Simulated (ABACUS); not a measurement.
# Gd (P6_3/mmc) in ABACUS: a series of runs, part 3 of 3

ABACUS 3.10.1. Earlier steps stand in the parts before.

## Step 5: Relaxation of cell and atoms, PBE, target pressure 20 GPa, at which the enthalpy is minimised

The input, run_abacus.py:

```python
"""ABACUS run from a structure file: ASE reads it, the script writes STRU, KPT and INPUT."""
import re
import subprocess
import spglib
from ase import Atoms
from ase.io import read
from ase.units import Bohr

atoms = read("Gd.cif")
cell, frac, numbers = spglib.standardize_cell((atoms.cell[:], atoms.get_scaled_positions(), atoms.numbers), to_primitive=True, symprec=1e-4)
atoms = Atoms(numbers=numbers, cell=cell, scaled_positions=frac, pbc=True)  # the primitive cell
atoms = atoms[(-atoms.numbers).argsort(kind="stable")]  # ABACUS lists atoms element by element
pseudo = {'Gd': 'Gd.upf'}
orbital = {}
magmoms = None
kmesh = [6, 6, 4]
params = {
    'suffix': 'Gd',
    'calculation': 'cell-relax',
    'basis_type': 'pw',
    'pseudo_dir': './',
    'symmetry': 1,
    'dft_functional': 'pbe',
    'ecutwfc': 52,
    'pseudo_rcut': 10,
    'nspin': 1,
    'nbands': 15,
    'ks_solver': 'dav',
    'smearing_method': 'fd',
    'smearing_sigma': 0.00367493,
    'scf_thr': 1e-08,
    'scf_nmax': 100,
    'mixing_type': 'broyden',
    'mixing_beta': 0.7,
    'cal_force': 1,
    'cal_stress': 1,
    'relax_nmax': 60,
    'force_thr_ev': 0.02,
    'relax_method': 'cg',
    'out_stru': 1,
    'stress_thr': 0.2,
    'press1': 200,
    'press2': 200,
    'press3': 200,
    'kpar': 4,
}

symbols = atoms.get_chemical_symbols()
elements = list(dict.fromkeys(symbols))
lines = ["ATOMIC_SPECIES"] + [f"{e} {atoms.get_masses()[symbols.index(e)]:.4f} {pseudo[e]}" for e in elements]
if orbital:
    lines += ["", "NUMERICAL_ORBITAL"] + [orbital[e] for e in elements]
lines += ["", "LATTICE_CONSTANT", f"{1 / Bohr:.10f}", "", "LATTICE_VECTORS"]
lines += [" ".join(f"{x:.10f}" for x in v) for v in atoms.cell]
lines += ["", "ATOMIC_POSITIONS", "Direct"]
for e in elements:
    lines += ["", e, "0.0", str(symbols.count(e))]
    for i, p in enumerate(atoms.get_scaled_positions(wrap=False)):
        if symbols[i] == e:
            mag = "" if magmoms is None else " mag " + " ".join(str(x) for x in (magmoms[i] if isinstance(magmoms[i], list) else [magmoms[i]]))
            lines.append(" ".join(f"{x:.10f}" for x in p) + " 1 1 1" + mag)
open("STRU", "w").write("\n".join(lines) + "\n")
open("KPT", "w").write("K_POINTS\n0\nGamma\n%d %d %d 0 0 0\n" % tuple(kmesh))
open("INPUT", "w").write("INPUT_PARAMETERS\n" + "".join(f"{k:<20s}{v}\n" for k, v in params.items()))

done = subprocess.run(['mpirun', '-np', '4', 'abacus'])
if done.returncode:
    raise SystemExit(done.returncode)
log = open("OUT.Gd/running_cell-relax.log").read()
print("final energy (eV):", re.findall(r"FINAL_ETOT_IS (\S+)", log))
```

The input, Gd.cif:

```cif
data_Gd
_cell_length_a 3.63600000
_cell_length_b 3.63600000
_cell_length_c 5.78260000
_cell_angle_alpha 90.00000000
_cell_angle_beta 90.00000000
_cell_angle_gamma 120.00000000
_space_group_name_H-M_alt 'P6_3/mmc'
_space_group_name_Hall '-P 6c 2c'
_space_group_IT_number 194
loop_
_space_group_symop_operation_xyz
'x,y,z'
'-x,-y,-z'
'x-y,x,z+1/2'
'-x+y,-x,-z+1/2'
'-y,x-y,z'
'y,-x+y,-z'
'-x,-y,z+1/2'
'x,y,-z+1/2'
'-x+y,-x,z'
'x-y,x,-z'
'y,-x+y,z+1/2'
'-y,x-y,-z+1/2'
'-y,-x,-z+1/2'
'y,x,z+1/2'
'-x,-x+y,-z'
'x,x-y,z'
'-x+y,y,-z+1/2'
'x-y,-y,z+1/2'
'y,x,-z'
'-y,-x,z'
'x,x-y,-z+1/2'
'-x,-x+y,z+1/2'
'x-y,-y,-z'
'-x+y,y,z'
loop_
_atom_site_label
_atom_site_type_symbol
_atom_site_symmetry_multiplicity
_atom_site_Wyckoff_symbol
_atom_site_fract_x
_atom_site_fract_y
_atom_site_fract_z
_atom_site_occupancy
Gd1 Gd 2 c 0.6666666667 0.3333333333 0.7500000000 1
```

Potentials or basis: PseudoDojo NC SR 0.4.1 PBE standard, lanthanides 3+ (f in core), plane waves.

Command:

```
$ OMP_NUM_THREADS=1 python run_abacus.py > log
```

running log:

```text
ABACUS v3.10.1

               Atomic-orbital Based Ab-initio Computation at UStc

 ------------------------------------------------------------------------------------

 READING GENERAL INFORMATION
                           global_out_dir = OUT.Gd/
                           global_in_card = INPUT
                               pseudo_dir = ./
                              orbital_dir =
                                    DSIZE = 4
                                    GSIZE = 1

 READING UNITCELL INFORMATION
                                    ntype = 1
                  lattice constant (Bohr) = 1.88973
              lattice constant (Angstrom) = 1

 READING ATOM TYPE 1
                               atom label = Gd
                      L=0, number of zeta = 1
                      L=1, number of zeta = 1
                      L=2, number of zeta = 1
             number of atom for this type = 2

                        TOTAL ATOM NUMBER = 2
DIRECT COORDINATES
    atom                   x                   y                   z     mag                  vx                  vy                  vz
taud_Gd1            0.6666666667        0.3333333333        0.7500000000  0.0000        0.0000000000        0.0000000000        0.0000000000
taud_Gd2            0.3333333333        0.6666666667        0.2500000000  0.0000        0.0000000000        0.0000000000        0.0000000000

                          Volume (Bohr^3) = 446.785
                             Volume (A^3) = 66.2066

 Lattice vectors: (Cartesian coordinate: in unit of a_0)
               +3.636                  +0                  +0
               -1.818            +3.14887                  +0
                   +0                  +0             +5.7826
 Reciprocal vectors: (Cartesian coordinate: in unit of 2 pi/a_0)
            +0.275028           +0.158787                  -0
                   -0           +0.317574                  -0
                   +0                  -0           +0.172933
 The esolver type has been set to : ksdft_pw

                PAO radial cut off (Bohr) = 10

 Read in pseudopotential file is Gd.upf
                     pseudopotential type = NC
          exchange-correlation functional = PBE
                 nonlocal core correction = 1
                        valence electrons = 11
                                     lmax = 3
                           number of zeta = 4
                     number of projectors = 7
                           L of projector = 0
                           L of projector = 0
                           L of projector = 1
                           L of projector = 1
                           L of projector = 2
                           L of projector = 2
                           L of projector = 3
     initial pseudo atomic orbital number = 20

 SETUP THE ELECTRONS NUMBER
            electron number of element Gd = 11
      total electron number of element Gd = 22
            AUTOSET number of electrons:  = 22
                           occupied bands = 11
                                   NBANDS = 15
                                   NLOCAL = 18

%%%%%%%%%%%%%%%%%%%%%%%%%%%%%%%%%%%%%%%%%%%%%%%%%%%%%%%%%%%%%%%%%%%%%%%%%%%%%%%%%%%%%%%%%%%%%%%%%%%%%%%%%%
 Warning: the number of valence electrons in pseudopotential > 10 for Gd: [Xe] 4f7 5d1 6s2
 Pseudopotentials with additional electrons can yield (more) accurate outcomes, but may be less efficient.
 If you're confident that your chosen pseudopotential is appropriate, you can safely ignore this warning.
%%%%%%%%%%%%%%%%%%%%%%%%%%%%%%%%%%%%%%%%%%%%%%%%%%%%%%%%%%%%%%%%%%%%%%%%%%%%%%%%%%%%%%%%%%%%%%%%%%%%%%%%%%

 SETUP THE PLANE WAVE BASIS
 energy cutoff for charge/potential (unit:Ry) = 208
            fft grid for charge/potential = [ 32, 32, 54 ]
                        fft grid division = [ 1, 1, 1 ]
        big fft grid for charge/potential = [ 32, 32, 54 ]
                                     nbxx = 55296
                                     nrxx = 55296

 SETUP PLANE WAVES FOR CHARGE/POTENTIAL
                    number of plane waves = 22623
                         number of sticks = 673

 PARALLEL PW FOR CHARGE/POTENTIAL
     PROC   COLUMNS(POT)             PW
        1            673          22623
[... 35 lines left out ...]
                                C/A RATIO = 1.59037
Original cell was already a primitive cell.
                        ROTATION MATRICES = 24
              PURE POINT GROUP OPERATIONS = 12
                   SPACE GROUP OPERATIONS = 24
                                       C2 = 3
                                       C3 = 2
                                       C4 = 0
                                       C6 = 0
                                       S1 = 3
                                       S3 = 0
                                       S4 = 0
                                       S6 = 2
                              POINT GROUP = D_3d
                                       C2 = 7
                                       C3 = 2
                                       C4 = 0
                                       C6 = 2
                                       S1 = 7
                                       S3 = 2
                                       S4 = 0
                                       S6 = 2
               POINT GROUP IN SPACE GROUP = D_6h

 SETUP K-POINTS
                                    nspin = 1
                   Input type of k points = Monkhorst-Pack(Gamma)
                                   nkstot = 144
                       right hand lattice = 1
(for reciprocal lattice: )
                             BRAVAIS TYPE = 4
                     BRAVAIS LATTICE NAME = 04. Hexagonal cell
                                    ibrav = 4
                       right hand lattice = 1
(for k-lattice: )
                             BRAVAIS TYPE = 4
                     BRAVAIS LATTICE NAME = 04. Hexagonal cell
                                    ibrav = 4
                       right hand lattice = 1
                        ROTATION MATRICES = 24
                               nkstot_ibz = 21
K-POINTS REDUCTION ACCORDING TO SYMMETRY
     IBZ    DIRECT_X    DIRECT_Y    DIRECT_Z  WEIGHT  ibz2bz
       1  0.00000000  0.00000000  0.00000000  0.0069       0
       2 -0.16666667  0.16666667  0.00000000  0.0417       1
       3 -0.33333333  0.33333333  0.00000000  0.0417       2
       4  0.50000000  0.50000000  0.00000000  0.0208       3
       5 -0.16666667  0.33333333  0.00000000  0.0417       7
       6  0.50000000  0.33333333  0.00000000  0.0833       8
[... 13 lines left out ...]
      20  0.50000000  0.33333333  0.50000000  0.0833      80
      21  0.33333333  0.33333333  0.50000000  0.0139      86

                               nkstot now = 21
[... K-POINTS DIRECT COORDINATES: 21 rows ...]

           k-point number in this process = 6
       minimum distributed K point number = 5
[... stars of the k points ...]

[... K-POINTS CARTESIAN COORDINATES: 6 rows ...]

[... K-POINTS DIRECT COORDINATES: 6 rows ...]

 SETUP PLANE WAVES FOR WAVE FUNCTIONS
     energy cutoff for wavefunc (unit:Ry) = 52
              fft grid for wave functions = [ 32, 32, 54 ]
                    number of plane waves = 4031
                         number of sticks = 211

 PARALLEL PW FOR WAVE FUNCTIONS
     PROC   COLUMNS(POT)             PW
        1            211           4031
 --------------- sum -------------------
        1            211           4031

 SETUP NONLOCAL PSEUDOPOTENTIALS IN PLANE WAVE BASIS
 Gd non-local projectors:
 projector 1 L=0
 projector 2 L=0
 projector 3 L=1
 projector 4 L=1
 projector 5 L=2
 projector 6 L=2
 projector 7 L=3
      TOTAL NUMBER OF NONLOCAL PROJECTORS = 50

 Init Non-Local PseudoPotential table :
 Init Non-Local-Pseudopotential done.

                                     npwx = 2835

 Make real space PAO into reciprocal space.
       max mesh points in Pseudopotential = 1001
     dq(describe PAO in reciprocal space) = 0.01
                                    max q = 1450

 number of pseudo atomic orbitals for Gd is 4
WARNING: norm of atomic wavefunction # 3 of atomic type Gd is 0.999494, renormalized
WARNING: norm of atomic wavefunction # 4 of atomic type Gd is 0.999103, renormalized

 -------------------------------------------
 STEP OF RELAXATION : 1
 -------------------------------------------
                                 init_chg = atomic

 PW ALGORITHM --------------- ION=   1  ELEC=   1--------------------------------
 Notice: Threshold on eigenvalues was too large.
 hsover_error=0.22 > DRHO=0.00736359
 Origin diag ethr = 0.01
 New diag ethr = 3.34709e-05
[... 379 lines left out ...]
 Largest gradient in stress is 17.404565 kbar.
 Threshold is 0.200000 kbar.

 Relaxation is not converged yet!
Too many Brent steps, let's do next CG step
DIRECT COORDINATES
    atom                   x                   y                   z     mag                  vx                  vy                  vz
taud_Gd1            0.6666666667        0.3333333333        0.7500000000  0.0000        0.0000000000        0.0000000000        0.0000000000
taud_Gd2            0.3333333333        0.6666666667        0.2500000000  0.0000        0.0000000000        0.0000000000        0.0000000000

                          Volume (Bohr^3) = 268.550566
                             Volume (A^3) = 39.795041
[... 353 lines left out ...]
 Largest gradient in stress is 118.422553 kbar.
 Threshold is 0.200000 kbar.

 Relaxation is not converged yet!
Too many Brent steps, let's do next CG step
DIRECT COORDINATES
    atom                   x                   y                   z     mag                  vx                  vy                  vz
taud_Gd1            0.6666666667        0.3333333333        0.7500000000  0.0000        0.0000000000        0.0000000000        0.0000000000
taud_Gd2            0.3333333333        0.6666666667        0.2500000000  0.0000        0.0000000000        0.0000000000        0.0000000000

                          Volume (Bohr^3) = 367.440472
                             Volume (A^3) = 54.448995
[... 776 lines left out ...]
 Largest gradient in stress is 0.189014 kbar.
 Threshold is 0.200000 kbar.

 Relaxation is converged!

 --------------------------------------------
 !FINAL_ETOT_IS -2263.4171998746819554 eV
 --------------------------------------------
```

It took 23 s on 4 MPI ranks of Intel Xeon 6975P-C (Granite Rapids), shared host; peak memory 0.36 GiB.

Results:

| Quantity | Value |
| --- | --- |
| Free energy | -2263.4172 eV |
| Band gap on the k mesh | none (metal or under the smearing width) |

Caveat: the local potential of these files has a noisy tail that shifts the pressure, which isn't listed; the 4f electrons are frozen in the core as for a trivalent ion, so they carry no moment and show no levels; the run has no spin polarisation.

## Step 6: Relaxation of cell and atoms, PBE, target pressure 30 GPa, at which the enthalpy is minimised

Changes to run_abacus.py since step 5:

```diff
@@ -41,5 +41,5 @@
     'stress_thr': 0.2,
-    'press1': 200,
-    'press2': 200,
-    'press3': 200,
+    'press1': 300,
+    'press2': 300,
+    'press3': 300,
     'kpar': 4,
```

Gd.cif is that of step 5.

Potentials or basis: PseudoDojo NC SR 0.4.1 PBE standard, lanthanides 3+ (f in core), plane waves.

Command:

```
$ OMP_NUM_THREADS=1 python run_abacus.py > log
```

Wall time 26 s (4 MPI ranks of Intel Xeon 6975P-C (Granite Rapids), shared host); peak memory 0.36 GiB.

Results (log left out):

| Item | Value |
| --- | --- |
| Free energy | -2262.7487 eV |
| Band gap on the k mesh | none (metal or under the smearing width) |

Levels at points of the mesh, in eV from the Fermi level:
```
           k point  band 7  band 8  band 9  band 10  band 11  band 12  band 13  band 14  band 15
(0.00, 0.00, 0.00)  -20.10  -20.10   -4.81    -2.77     1.85     2.03     2.03     3.02     3.81
(0.50, 0.50, 0.00)  -20.72  -20.43   -2.66    -1.98    -1.87     1.79     2.24     2.29     3.17
(0.00, 0.00, 0.50)  -20.25  -20.25   -2.85    -2.85     1.20     1.20     1.99     1.99     1.99
(0.50, 0.50, 0.50)  -20.72  -20.72   -2.74    -2.74    -0.76    -0.76     4.23     4.41     4.41
```

Caveat: the local potential of these files has a noisy tail that shifts the pressure, which isn't listed; the 4f electrons are frozen in the core as for a trivalent ion, so they carry no moment and show no levels; the run has no spin polarisation.

## Step 7: The runs side by side

```csv
cell,gap on the mesh (eV)
relaxed,none
relaxed to 5 GPa,none
relaxed to 10 GPa,none
relaxed to 20 GPa,none
relaxed to 30 GPa,none
```

Alike in all rows: task relaxation of cell and atoms; level PBE; potentials or basis PseudoDojo NC SR 0.4.1 PBE standard, lanthanides 3+ (f in core), plane waves; no spin polarisation; k mesh 6 × 6 × 4; cutoff (eV) 707; smearing fermi-dirac 0.05 eV.

Caveats: the local potential of these files has a noisy tail that shifts the pressure, which isn't listed; the 4f electrons are frozen in the core as for a trivalent ion, so they carry no moment and show no levels; the run has no spin polarisation.

Absolute energies hang on the potentials; compare differences alone.
